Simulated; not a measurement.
# FeNi under pressure: fit and missing row

FeNi, P4/mmm, a = 2.514 Å, c = 3.580 Å. The structure is a Materials Project entry; whether it is the stable form wasn't checked. The program: PBE, PAW, 420 eV, Γ-centred 16×16×12 mesh on 2 atoms, Gaussian smearing 0.10 eV; collinear spin, largest moment 2.7 μB. Cell and atoms are relaxed at each pressure, and no other structure is tried, so the rows at high pressure may lie past a change of phase.

| V (Å³/atom) | P (GPa) |
| --- | --- |
| ? | 24.99 |
| 10.682 | 11.95 |
| 11.087 | 4.01 |
| 11.255 | 1.00 |
| 11.314 | 0.00 |
| 11.375 | -1.00 |

Q: Take V0 = 11.314 Å³/atom, fit the third-order Birch–Murnaghan form to the other rows, and predict the missing volume.

A: With the Eulerian strain f = ½[(V0/V)^(2/3) − 1] and y = P/[3f(1 + 2f)^(5/2)], the form is the line y = B0 + 1.5 B0 (B0′ − 4) f. Rows (f, y): 0.01953, 185.3; 0.00680, 190.0; 0.00175, 188.8; -0.00179, 187.9. Means f = 0.006573, y = 188.00; Σ(Δf)² = 0.0002611, ΣΔfΔy = -0.03755; the slope is their ratio. y = 188.9 − 143.8 f GPa, so B0 = 188.9 GPa and B0′ = 4 + 2 × (-143.8)/(3 × 188.9) = 3.49. P = 24.99 GPa is met at f = 0.03784 (y = 183.46), so V = V0 (1 + 2f)^(−3/2) = 10.141 Å³/atom. The run gave 10.161 Å³/atom, so the fit is 0.020 Å³/atom too low, 1.6 % of the span of the series, against an rms of 0.002 Å³/atom on the fitted rows. The row lies outside the fitted range. A fourth-order term fitted to the same rows gives P = 21.88 GPa at this row's volume (the line 24.46, the run 24.99), no gain. With a term in f² added B0′ becomes 5.35, so this figure hangs on the form.

Only parallel moments were tried here.

Timing: 6 of the runs behind this (inputs of 2 atoms) took 92 s to 2.9 min of wall time each (median 2.3 min), on one thread (processor not recorded). Of these: PBE cell relaxation, 2.9 min. The program was a development build.
